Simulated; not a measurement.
# Straining SrSiNi

These are results of DFT PBE, scalar-relativistic, plane waves, PAW, not measurements. Settings: 420 eV cutoff, 12×12×10 k-mesh, Gaussian smearing of 0.10 eV, no spin polarisation.

The relaxed crystal:

```yaml
crystal:
  lattice:
    - [3.99890, 0.00000, 0.00000]
    - [-1.99945, 3.46315, 0.00000]
    - [0.00000, 0.00000, 4.72240]
  atoms:
    - { symbol: Sr, position: [0.00000, 0.00000, 0.00000] }
    - { symbol: Si, position: [0.33333, 0.66667, 0.50000] }
    - { symbol: Ni, position: [0.66667, 0.33333, 0.50000] }
```

Deformation: all cell vectors scaled alike, the atoms relaxed, all within the symmetry that the strain leaves. Energies are extrapolated to zero smearing. Stress is positive in compression, on the Cartesian axes of the cell above.

Strains computed: -3.0, -2.0, -1.0, +1.0, +2.0, +3.0 %.

**Question.** At which strain does the energy stand 15.5 meV/atom over the relaxed crystal with σxx = -3.85, σyy = -3.85, σzz = -2.88 GPa?

**Answer.** +2.0 %.

Cost: 7 of the runs behind this (PBE single point; inputs of 3 atoms) took 24 to 31 s of wall time each (median 25 s), on one thread (processor not recorded). The program was a development build.
